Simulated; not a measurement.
# CaSe (P1): band structure with PBE

Aim: the band structure of CaSe with PBE.

All numbers are computed with an electronic-structure code; they aren't measurements. Logs are shortened: lines on timing, memory, paths and dates and some standing lists are left out, and cuts for length are marked.

### Step 1. The cell of the first run

The typed cell holds 2 atoms: a = 4.667 Å, b = 4.667 Å, c = 4.667 Å, α = 60.00°, β = 60.00°, γ = 60.00°.

The cell comes from a database or a generator and needn't be the stable form of this composition.

### Step 2. Band structure, PBE (atoms moved at random, drawn with an rms of 0.02 Å)

Input file input.yaml:

```yaml
crystal:
  lattice:
    - [0.0, 3.3, 3.3]
    - [3.3, 0.0, 3.3]
    - [3.3, 3.3, 0.0]
  atoms:
    - { symbol: Se, position: [0.249472, 0.249605, 0.249378] }
    - { symbol: Ca, position: [0.001589, -0.002261, 0.002379] }
kpoints:
  mp_grid: { grid: [7, 7, 7] }
  band_path:
    path:
      - [0.0, 0.0, 0.0]
      - [0.5, 0.0, 0.5]
      - [0.5, 0.25, 0.75]
      - [0.375, 0.375, 0.75]
      - [0.0, 0.0, 0.0]
      - [0.5, 0.5, 0.5]
      - [0.625, 0.25, 0.625]
      - [0.5, 0.25, 0.75]
    npoints: 12
scf:
  occupations: { method: fermi_dirac, width: 0.05 }
hamiltonian:
  xc: pbe
  pseudopotentials: { kind: all_electron, lapw: { basis_error: 0.001 } }
output:
  forces: true
  stress: true
  eigenvalues: true
```

Potentials or basis: all-electron LAPW, scalar-relativistic.

The run is started by

```console
dft run input.yaml --threads 1 --pin off --max-ram 3072MiB --backend cpu --events-out ev --progress --plain --runs-dir out
```

Output:

```text
Warning: RAYON_NUM_THREADS=1 ignored (pool sized by the plan → 1); use --threads N
LAPW: plane waves up to 7.041 Å⁻¹, error target 1.0e-3 eV per atom; small_component_spin mean_spin; Ca in spheres of 1.410 Å, 16 of its electrons in bands, Dirac shells []; Se in spheres of 1.436 Å, 24 of its electrons in bands, Dirac shells [] (how accurate: hamiltonian.pseudopotentials.lapw.basis_error, Limitations)
Engine: dft, x86_64-unknown-linux-gnu
Pseudopotentials: kind: all_electron
Pseudopotential: Se, LAPW, valence charge 24, lapw/all_electron/scalar/gaussian/Se, Koelling and Harmon's equation, gaussian nucleus
Pseudopotential: Ca, LAPW, valence charge 16, lapw/all_electron/scalar/gaussian/Ca, Koelling and Harmon's equation, gaussian nucleus
Functional definition: PBE
  parameter kappa = 0.804
  parameter beta = 0.06672455060314922
  exchange = pbe_x(kappa = kappa, mu = beta*pi^2/3)
  correlation = pbe_c(beta = beta)
Crystal: 2 atoms, lattice volume = 71.874 Å³
Basis set: ecut = 188.89491051447587 eV, 411 PW (Γ), exchange–correlation at level 2
Bands: 24, of which v1, the nominal top of the filled ones, is band 20 counted from 1 (19 counted from 0)
Symmetry: 1 space group operations
Space group: P1 (ITA 1), of the structure as read, at distance tolerance 4.2e-5 Å
k-points: 172 of 343 (time reversal used)
Non-local potential: Se, projectors of the file, none
Non-local potential: Ca, projectors of the file, none
Initial density: superposition of atomic densities (chi_scale 0.1, normalization cell, long waves kept (reshape's long-wave potential 0.00 eV rms))
Initial wavefunctions: plane waves of lowest kinetic energy (no species holds an atomic orbital)
Functional: x = pbe(κ = 0.804, μ = 0.2195149727645171), c = pbe(β = 0.06672455060314922)
iter 1 solved again at ethr=3.43e-3 eV; its pass at ethr=1.00e-1 eV (dr2=1.37e0 eV) is discarded
SCF iter   1: F=—  HF=-84644.082944 eV  |F-HF|=—  |Δ(HF+E_count)|=         —  Δρ=2.67e-2  dr2=1.37e0  ethr=3.43e-3  ⟨swp⟩=2.0  Hψ=25992  notcnv=0
preconditioner: auto → none  [insulator: Δε(μ)=3.719 eV  Ē_g=8.803 eV  σ=0.050 eV  W_gap=1.00  n_scr=14 (ndim 8)  ℏωp=12.4 eV  f_vac=0.120  D(μ)=0.00/eV (n_scr^D=0)  ε∞_Penn≈3.0]
iter 2 solved again at ethr=1.27e-4 eV; its pass at ethr=3.43e-3 eV (dr2=5.08e-2 eV) is discarded
SCF iter   2: F=—  HF=-84643.685793 eV  |F-HF|=—  |Δ(HF+E_count)|=   3.97e-1  Δρ=6.67e-3  dr2=5.05e-2  ethr=1.27e-4  ⟨swp⟩=2.0  Hψ=21748  notcnv=0  defer=1
SCF iter   3: F=—  HF=-84643.673693 eV  |F-HF|=—  |Δ(HF+E_count)|=         —  Δρ=3.93e-3  dr2=2.82e-2  ethr=1.26e-4  ⟨swp⟩=2.7  Hψ=13591  notcnv=0
the basis was enlarged: its passes take 60.4 KiB over the memory plan, 1 of 1 planned eigensolver slots
SCF iter   4: F=—  HF=-84643.679791 eV  |F-HF|=—  |Δ(HF+E_count)|=   6.10e-3  Δρ=7.79e-4  dr2=7.18e-4  ethr=7.06e-5  ⟨swp⟩=2.0  Hψ=12902  notcnv=0
SCF iter   5: F=—  HF=-84643.680867 eV  |F-HF|=—  |Δ(HF+E_count)|=   1.08e-3  Δρ=1.36e-4  dr2=1.48e-5  ethr=1.80e-6  ⟨swp⟩=3.0  Hψ=13393  notcnv=0
SCF iter   6: F=—  HF=-84643.680911 eV  |F-HF|=—  |Δ(HF+E_count)|=   4.38e-5  Δρ=4.15e-5  dr2=1.17e-6  ethr=3.70e-8  ⟨swp⟩=3.0  Hψ=13341  notcnv=0
SCF iter   7: F=-84643.680915 eV  HF=-84643.680915 eV  |F-HF|=1.10e-7  |Δ(HF+E_count)|=   3.95e-6  Δρ=6.14e-6  dr2=3.70e-8  ethr=2.92e-9  ⟨swp⟩=3.0  Hψ=13416  notcnv=0
SCF 1 converged in 7 iterations: F = -84643.680915 eV  dr2 = 3.70e-8
NSCF: frozen V_eff on 85 k-points
SCF converged after 7 iterations
Free energy (F): -84643.680915 eV
Harris-Foulkes:  -84643.680915 eV  (|F-HF|=1.10e-7)
Internal energy: -84643.680915 eV  (E = F + TS)
E sigma→0 (E₀):  -84643.680915 eV
Fermi energy:    5.037736 eV
--- Per-component energies (eV) ---
  E_band       = -3773.093449
  E_kinetic    = 86354.551746
  E_xc         = -3381.155900
  E_electrostatic = -167617.076762  (all electrons and nuclei)
  E_smearing   = -0.000000  (= −TS)
  E_closure    = 0.000000  (closes the sum)
  E_atoms      = -84634.732595  (free atoms, spherical and without spin; not in F)
  Σ components = -84643.680915   (vs F -84643.680915, Δ=0.00e0)
  Basis errors (estimates in eV, not in F): energy 4.8e-4 per atom: plane waves 4.4e-4 (2.6e-4 summed), levels above the bands 5.9e-40, relativity 5.7e-8, radial functions 4.6e-5, core shells 1.2e-7; eigenvalues (radial functions only) 8.2e-7; not estimated: angular momenta, meshes, grids; target (lapw.basis_error) 1.0e-3; muffin-tin radii Ca 1.410 Å, Se 1.436 Å
--- Forces (eV/Å), atoms counted from 1 ---
  atom   1  Se     0.01407007     0.06275360     0.00376697
  atom   2  Ca    -0.01407083    -0.06275538    -0.00376720
  max |Σ_I F_I| component: 1.78e-6 eV/Å
--- Stress (GPa, compression-positive) ---
       -0.165286       0.010668       0.189775
        0.010668      -0.169646       0.042381
        0.189775       0.042381      -0.165068
  P = ⅓ Tr σ = -0.1667 GPa (-1.667 kbar)
--- Band table (eV; the first three rows and the last of 172) ---
  k-point 0: bands = ["-323.1980", "-323.1975", "-323.1968", "-201.7549", "-141.2217", "-141.2213", "-141.2208", "-41.4402", "-41.4401", "-41.4399", "-41.4371", "-41.4371", "-35.8234", "-16.8320", "-16.8310", "-16.8300", "-6.9793", "3.2316", "3.2435", "3.2551", "6.4787", "8.6644", "8.6647", "10.5858"]
  k-point 1: bands = ["-323.1980", "-323.1975", "-323.1968", "-201.7549", "-141.2217", "-141.2213", "-141.2208", "-41.4402", "-41.4401", "-41.4399", "-41.4371", "-41.4371", "-35.8231", "-16.8394", "-16.8321", "-16.8309", "-6.9344", "2.9386", "3.2488", "3.2608", "7.0631", "8.5742", "8.5758", "10.2586"]
  k-point 2: bands = ["-323.1980", "-323.1975", "-323.1968", "-201.7549", "-141.2217", "-141.2213", "-141.2208", "-41.4403", "-41.4401", "-41.4399", "-41.4371", "-41.4371", "-35.8223", "-16.8564", "-16.8342", "-16.8331", "-6.8325", "2.4527", "3.2827", "3.2891", "8.0737", "8.5330", "8.5429", "9.5699"]
  k-point 171: bands = ["-323.1980", "-323.1975", "-323.1968", "-201.7549", "-141.2217", "-141.2213", "-141.2208", "-41.4403", "-41.4401", "-41.4399", "-41.4371", "-41.4371", "-35.8215", "-16.8701", "-16.8401", "-16.8370", "-6.7190", "2.2426", "3.1148", "3.3180", "8.0297", "8.6052", "8.6697", "9.6348"]
```

bands.tsv:

```text
# k_distance	band_0	band_1	band_2	band_3	band_4	band_5	band_6	band_7	band_8	band_9	band_10	band_11	band_12	band_13	band_14	band_15	band_16	band_17	band_18	band_19	band_20	band_21	band_22	band_23
# fermi_ev = 5.037736
[... 95 lines left out ...]
4.490290	-328.235767	-328.235198	-328.234575	-206.792588	-146.259440	-146.259033	-146.258579	-46.477994	-46.477864	-46.477662	-46.474809	-46.474799	-40.858804	-21.906276	-21.886259	-21.880918	-11.694947	-2.432888	-2.359964	-1.808546	2.059664	3.240995	4.121174	4.449065
4.518338	-328.235767	-328.235198	-328.234575	-206.792588	-146.259440	-146.259033	-146.258579	-46.477998	-46.477858	-46.477663	-46.474809	-46.474799	-40.858804	-21.906265	-21.886349	-21.880840	-11.694899	-2.398784	-2.394333	-1.810194	2.059837	3.241462	4.124744	4.445927
```

Run time: 81 s. Hardware: 1 thread of Intel Xeon at 2.70GHz, shared host; peak memory 0.51 GiB.

Results:

```
Free energy             : -84643.6809 eV
Pressure                : -0.2 GPa
Largest force           : 0.064 eV/Å
Band gap on the k mesh  : 3.14 eV, indirect (least direct gap 3.22 eV)
Band gap along the path : 3.15 eV, indirect (least direct gap 3.22 eV)
```

Forces on the atoms (eV/Å):
```
Se   0.014  0.063  0.004
Ca  -0.014 -0.063 -0.004
```

Stress tensor (GPa, compression positive):
```
-0.17  0.01  0.19
 0.01 -0.17  0.04
 0.19  0.04 -0.17
```

Levels at the corners of the path, in eV from the valence-band top:
```tsv
point	band 16	band 17	band 18	band 19	band 20	band 21	band 22	band 23	band 24
Γ	-20.16	-10.31	-0.10	-0.09	-0.08	3.15	5.33	5.33	7.25
X	-20.18	-9.99	-1.22	-0.05	-0.03	3.54	4.94	6.03	6.04
W	-20.18	-9.99	-0.69	-0.69	-0.11	3.76	4.95	5.83	6.15
K	-20.17	-10.00	-0.95	-0.47	-0.02	3.82	5.05	5.51	6.43
Γ	-20.16	-10.31	-0.10	-0.09	-0.08	3.15	5.33	5.33	7.25
L	-20.17	-10.07	-1.20	-0.01	-0.01	5.01	5.43	5.46	5.77
U	-20.18	-10.00	-0.94	-0.47	-0.01	3.81	5.03	5.52	6.44
W	-20.18	-9.99	-0.69	-0.69	-0.11	3.76	4.95	5.83	6.15
```
